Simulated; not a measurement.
A 10-atom cell of ZnSnO3 (R-3) from a materials database, relaxed with r2SCAN. The symmetry is R-3 (No. 148, trigonal); conventional cell a = 5.299 Å, c = 14.060 Å, 11.40 Å³ an atom. Zn is surrounded by 6 O at 2.03–2.29 Å; Sn is surrounded by 6 O at 2.04–2.12 Å; O is surrounded by 2 Zn at 2.03–2.29 Å and 2 Sn at 2.04–2.12 Å.

```cif
data_structure
_symmetry_space_group_name_H-M 'P 1'
_symmetry_Int_Tables_number 1
_cell_length_a 5.5969
_cell_length_b 5.5969
_cell_length_c 5.5969
_cell_angle_alpha 56.511
_cell_angle_beta 56.511
_cell_angle_gamma 56.511
_cell_volume 113.98
loop_
_atom_site_label
_atom_site_type_symbol
_atom_site_fract_x
_atom_site_fract_y
_atom_site_fract_z
_atom_site_occupancy
Zn1 Zn 0.36484 0.36484 0.36484 1
Zn2 Zn 0.63516 0.63516 0.63516 1
Sn1 Sn 0.14974 0.14974 0.14974 1
Sn2 Sn 0.85026 0.85026 0.85026 1
O1 O 0.05055 0.44583 0.75926 1
O2 O 0.75926 0.05055 0.44583 1
O3 O 0.44583 0.75926 0.05055 1
O4 O 0.94945 0.55417 0.24074 1
O5 O 0.55417 0.24074 0.94945 1
O6 O 0.24074 0.94945 0.55417 1
```

The questions ask for values computed with an electronic-structure code on this geometry. (Simulation; no magnetic order is allowed.)

Given (6×6×6 mesh): The r2SCAN gap is indirect, 2.20 eV (k = (-0.021, 0.094, 1/4) to Γ), below the direct gap of 2.27 eV at Γ.

(1) Estimate the gap with PBE+SOC on 6×6×6.

(2) What does HSE06 give for the gap (4×4×4 mesh)?

(3) What does PBE0 give for the gap (4×4×4 mesh)?

(4) Roughly how does the cost of the HSE06 run (4×4×4) compare with r2SCAN's (6×6×6)?

(5) Relaxed again with PBEsol, is the cell stable at the zone centre, and where do its optical modes lie?

(6) What do these levels agree on?

Results:

(1) PBE+SOC gives an indirect gap of 1.60 eV, from k = (-0.021, 0.094, 1/4) to Γ; the least direct gap is 1.67 eV at Γ. The gap differs by -0.60 eV from r2SCAN's.

(2) HSE06 gives an indirect gap of 3.36 eV, from k = (-0.021, 0.094, 1/4) to Γ; the least direct gap is 3.43 eV at Γ. The gap differs by +1.16 eV from r2SCAN's.

(3) With PBE0 the valence top lies at k = (-0.021, 0.094, 1/4) and the conduction bottom at Γ, 4.06 eV higher; the smallest vertical gap, at Γ, is 4.14 eV. The gap differs by +1.86 eV from r2SCAN's.

(4) About 11 times as much (9 core-minutes against 50 core-seconds, on 4 threads of Arm Neoverse V1, on a shared host).

(5) All optical modes at Γ are real, from 113 to 607 cm⁻¹ without the longitudinal term; this says nothing of other wave vectors. With the long-range field the highest mode reaches 617 cm⁻¹. By the program's warning the force constants, and with them frequencies and ε⁰, aren't converged on this mesh.

(6) Among these functionals the gap stays indirect.

Only the levels marked +SOC include spin-orbit coupling.

Where an edge lies off the special points, it is a point of the mesh or the k point where a search put PBE's edge or least direct gap, reused for the other functionals, whose own edges may lie a little apart.

Coordinates of k points refer to the reciprocal vectors of the primitive cell of the runs.

The meshes of the hybrids are coarse, so their gaps aren't converged to the digits shown.

PBE's own run along the path (1.62 eV) came before the search for the edges and missed one, so it isn't listed.
